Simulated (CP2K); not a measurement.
The system is LaTe.

```xyz
2
Lattice="4.5509 0.0000 0.0000 2.2755 3.9412 0.0000 2.2755 1.3137 3.7158" Properties=species:S:1:pos:R:3 pbc="T T T"
La    0.0000    0.0000    0.0000
Te    4.5509    2.6275    1.8579
```

Base run:

* Program: CP2K 2026.2
* Functional: PBE
* Potentials or basis: GTH_POTENTIALS La GTH-PBE-q11; POTENTIAL_UZH Te GTH-PBE-q6; TZVP-MOLOPT-SR-GTH, TZVP-MOLOPT-PBE-GTH basis
* Density cutoff: 6123 eV
* k mesh: 7 × 7 × 7
* Occupations: gaussian, width 0.02 eV
* Spin: no spin polarisation

Its results: band gap on the k mesh none (metal or under the smearing width); pressure 2.0 GPa.

Problem. The run is repeated on the same cell with these changes: functional from PBE to RPBE. What comes out?

Solution. Band gap on the k mesh none (metal or under the smearing width); pressure 3.1 GPa.

RPBE binds less tightly than PBE, so the same cell stands under more pressure.

Caveats: the basis of atomic orbitals isn't converged, which shifts pressures, moduli and gaps; the potentials were made for another functional, which shifts forces and pressure (some runs).

Wall time of the runs with 2 atoms in the input: PBE single point, 67 s; RPBE single point, 68 s. They ran on one thread of Arm Neoverse V2. Launch command: `OMP_NUM_THREADS=1 cp2k.psmp -i late_scf.inp -o late_scf.out`. Each time covers all that its run computed. The hosts were shared, so the times are rough.
